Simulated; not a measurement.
Mn3AgN: band structure with RPBE

Crystal: Mn3AgN.

```xyz
5
Lattice="4.0195 0.0000 0.0000 0.0000 4.0195 0.0000 0.0000 0.0000 4.0195" Properties=species:S:1:pos:R:3 pbc="T T T"
Ag    0.0000    0.0000    0.0000
Mn    2.0097    2.0097    0.0000
Mn    2.0097    0.0000    2.0097
Mn    0.0000    2.0097    2.0097
N     2.0097    2.0097    2.0097
```

```yaml
Program: an electronic-structure code
Task: band structure
Functional: RPBE
Potentials_or_basis: built-in PAW
Cutoff: "420 eV (not typed: the program's choice for these potentials)"
k_mesh: 5 × 5 × 5
Occupations: fermi-dirac, width 0.05 eV
Spin: collinear spin, ferromagnetic start
Starting_moments: "[0.0, 4.0, 4.0, 4.0, 0.0] μB"
Path: "[[\"G\", \"X\", \"M\", \"G\", \"R\", \"X\"], [\"M\", \"R\"]]"
Points_for_each_segment_of_the_path: 14
```

```json
{"Pressure": "2.3 GPa", "Band gap on the k mesh": "none (metal or under the smearing width)", "Net moment": "10.07 μB per cell", "Absolute moment": "10.75 μB per cell", "Site moments": "Ag +0.05; Mn +2.97; N -0.07 μB"}
```

Levels at the corners of the path, in eV from the Fermi level:
Spin up:
| point | band 37 | band 38 | band 39 | band 40 | band 41 | band 42 | band 43 | band 44 |
| --- | --- | --- | --- | --- | --- | --- | --- | --- |
| Γ | -1.03 | -0.88 | -0.88 | -0.88 | 1.48 | 4.04 | 4.04 | 4.04 |
| X | -1.28 | -0.88 | -0.72 | -0.72 | 1.59 | 2.81 | 5.62 | 5.62 |
| M | -0.99 | -0.30 | -0.30 | -0.04 | 0.06 | 4.10 | 4.15 | 4.15 |
| Γ | -1.03 | -0.88 | -0.88 | -0.88 | 1.48 | 4.04 | 4.04 | 4.04 |
| R | -1.04 | -0.78 | -0.78 | -0.78 | 1.34 | 1.34 | 1.34 | 3.83 |
| X | -1.28 | -0.88 | -0.72 | -0.72 | 1.59 | 2.81 | 5.62 | 5.62 |
| M | -0.99 | -0.30 | -0.30 | -0.04 | 0.06 | 4.10 | 4.15 | 4.15 |
| R | -1.04 | -0.78 | -0.78 | -0.78 | 1.34 | 1.34 | 1.34 | 3.83 |
Spin down:
```tsv
point	band 25	band 26	band 27	band 28	band 29	band 30	band 31	band 32	band 33	band 34
Γ	-4.35	-4.35	-0.56	-0.56	-0.56	0.27	0.27	1.48	1.48	1.76
X	-3.90	-3.17	-3.09	-0.71	-0.71	-0.66	0.95	1.00	1.34	1.43
M	-4.34	-3.17	-1.72	-1.72	-0.46	0.62	0.62	0.64	0.64	1.55
Γ	-4.35	-4.35	-0.56	-0.56	-0.56	0.27	0.27	1.48	1.48	1.76
R	-4.42	-3.12	-0.55	-0.55	-0.55	0.74	0.74	0.74	0.84	0.84
X	-3.90	-3.17	-3.09	-0.71	-0.71	-0.66	0.95	1.00	1.34	1.43
M	-4.34	-3.17	-1.72	-1.72	-0.46	0.62	0.62	0.64	0.64	1.55
R	-4.42	-3.12	-0.55	-0.55	-0.55	0.74	0.74	0.74	0.84	0.84
```

Wall time 7.7 s on 2 threads of Arm Neoverse V2, on a shared host, peak memory 0.48 GiB.

Caveat: the magnetic or orbital state may not be the lowest; only a ferromagnetic start was run, and an antiferromagnetic order may lie lower in energy; the PAW data sets come from PBE, with cores solved anew for the run's functional, which leaves a small shift of forces and pressure. With open d or f shells a metallic result of RPBE can be an artefact of self-interaction; +U or a hybrid may open a gap.
